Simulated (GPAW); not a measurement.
Runs of GPAW 26.7.0 on TiPt3. Symmetry: Pm-3m, No. 221, cubic system. Conventional cell: a = 3.897 Å, b = 3.897 Å, c = 3.897 Å, α = 90.00°, β = 90.00°, γ = 90.00°. Around Pt (site symmetry 4/mmm) lie 8 Pt at 2.76 Å and 4 Ti at 2.76 Å. Ti (site symmetry m-3m) has 12 Pt at 2.76 Å as nearest neighbours. 

```tsv
task	level	cell	optimizer	fmax	max steps	convergence	band path	gap on the mesh (eV)	pressure (GPa)	relaxed volume (Å³/atom)
relaxation of cell and atoms	PBEsol+D3(BJ)	relaxed	BFGS	0.02 eV/Å	60	density=1e-05 forces=0.0001	-	none	0.0	14.37
relaxation of cell and atoms	PBEsol+D4	relaxed	BFGS	0.02 eV/Å	60	density=1e-05 forces=0.0001	-	none	0.1	(b)
relaxation of cell and atoms	PBEsol+D3	relaxed	BFGS	0.02 eV/Å	60	density=1e-05 forces=0.0001	-	none	0.0	14.38
relaxation of cell and atoms	PBEsol	relaxed	BFGS	0.02 eV/Å	60	density=1e-05 forces=0.0001	-	none	0.0	14.82
band structure	PBEsol	as given	-	-	-	-	GXMGRX,MR	-	(a)	-
```

Alike in all rows: potentials or basis PAW data sets generated in the run's folder for this functional, pw; no spin polarisation; k mesh 7 × 7 × 7; cutoff (eV) 600; smearing fermi-dirac 0.05 eV.

**Question.** Fill in the values left out.

**Answer.** (a) 0.4; (b) 14.61.

Caveats: the real-space grid changes only in steps as the cell moves (some runs); pairwise dispersion overbinds metals, which lowers pressure and volume (some runs); spin-orbit coupling is left out, which moves the levels of the heavy elements (some runs).

A k mesh can miss the band edges, and the runs leave out spin-orbit coupling on Pt.

A gap of «none» marks a metal or a gap under the smearing width.

Runs at the PBE level aren't shown here.

Wall time of the runs with 4 atoms in the input: PBEsol band structure, 92 s; PBEsol cell relaxation, 2.2 min; PBEsol+D4 cell relaxation, 2.3 min; PBEsol+D3(BJ) cell relaxation, 2.7 min; PBEsol+D3 cell relaxation, 2.8 min. They ran on one thread of AMD EPYC 7R43 (Zen 3) or Intel Xeon 6975P-C (Granite Rapids). Each time covers all that its run computed. The hosts were shared with other jobs.
